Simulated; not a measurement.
# SrLi2Nb2O7: field gradients at two levels of theory

Cell: a Materials Project structure (computed, not necessarily an observed phase).

Space group Cmcm (No. 63); a = 18.3353, b = 5.6766, c = 5.6656 Å.

| site | Wyckoff | site symmetry | x | y | z |
| --- | --- | --- | --- | --- | --- |
| Li | 8e | 2.. | 0.7384 | 0.0000 | 0.0000 |
| Sr | 4c | m2m | 0.5000 | 0.2449 | 0.2500 |
| Nb | 8g | ..m | 0.3846 | 0.2538 | 0.7500 |
| O11 | 8e | 2.. | 0.3837 | 0.0000 | 0.0000 |
| O12 | 8e | 2.. | 0.0948 | 0.0000 | 0.5000 |
| O14 | 8g | ..m | 0.7182 | 0.7189 | 0.2500 |
| O15 | 4c | m2m | 0.5000 | 0.2030 | 0.7500 |

One atom of each set is listed; the run and its k-mesh use a cell of 24 atoms with edges of 9.60, 9.60, 5.67 Å.

First run. The numbers come from a DFT calculation (PBE, plane waves and PAW, scalar-relativistic, 420 eV cutoff, Γ-centred 4×4×4 k-points, Fermi–Dirac smearing 0.02 eV).

| site | V_zz (10²¹ V/m²) | η |
| --- | --- | --- |
| Li | 0.12 | 0.62 |
| Sr | -2.81 | 0.58 |
| Nb | -5.52 | 0.13 |
| O11 | 2.13 | 0.46 |
| O12 | 2.34 | 0.76 |
| O14 | -2.35 | 0.00 |
| O15 | 1.70 | 0.65 |

Second run. The same atoms and settings, except that the functional is r2SCAN and the cutoff is 500 eV.

(1) What does the second run give?

Results:

(1) 

```json
{"site": "Li", "V_zz": "0.12", "η": "0.70", "change of V_zz": "0.00"}
{"site": "Sr", "V_zz": "-2.87", "η": "0.53", "change of V_zz": "-0.06"}
{"site": "Nb", "V_zz": "-5.34", "η": "0.13", "change of V_zz": "+0.18"}
{"site": "O11", "V_zz": "2.35", "η": "0.42", "change of V_zz": "+0.22"}
{"site": "O12", "V_zz": "2.55", "η": "0.67", "change of V_zz": "+0.21"}
{"site": "O14", "V_zz": "-2.07", "η": "0.00", "change of V_zz": "+0.28"}
{"site": "O15", "V_zz": "1.95", "η": "0.59", "change of V_zz": "+0.25"}
```

The largest change of V_zz is on O14, from -2.35 to -2.07. In per cent, |V_zz| changes by +2 on Sr, -3 on Nb, -12 to +15 on O (all sites that start above 0.5).

Without spin–orbit coupling (the program notes it for Nb and Sr) the gradients can shift by some per cent, and by up to a factor of two, as the program warns. With these PAW files V_zz is typically within 2 to 3 % of all-electron values, but misses above 10 % occur on Li.
For the first run: At this cell the principal stresses reach 5 GPa in size with PBE, which can matter for small gradients. The largest force is 0.7 eV/Å, so the atoms aren't at the calculated equilibrium and relaxing them would move these values.
For the second run: At this cell the r2SCAN pressure is -8 GPa, so with r2SCAN the cell would shrink if it were relaxed. The entry's cell may itself be off. The largest force is 1.0 eV/Å, so the atoms aren't at the calculated equilibrium and relaxing them would move these values.

Of two timed runs behind this (inputs of 24 atoms), the shorter needed 1.7 min of wall time and the longer 2.8 min, on one thread of Arm Neoverse V1. Launch command: `dft run input.yaml --threads 1 --pin off --max-ram 2560MiB --backend cpu --events-out ev --progress --plain --runs-dir out`. The hosts were shared, and the program was a development build.
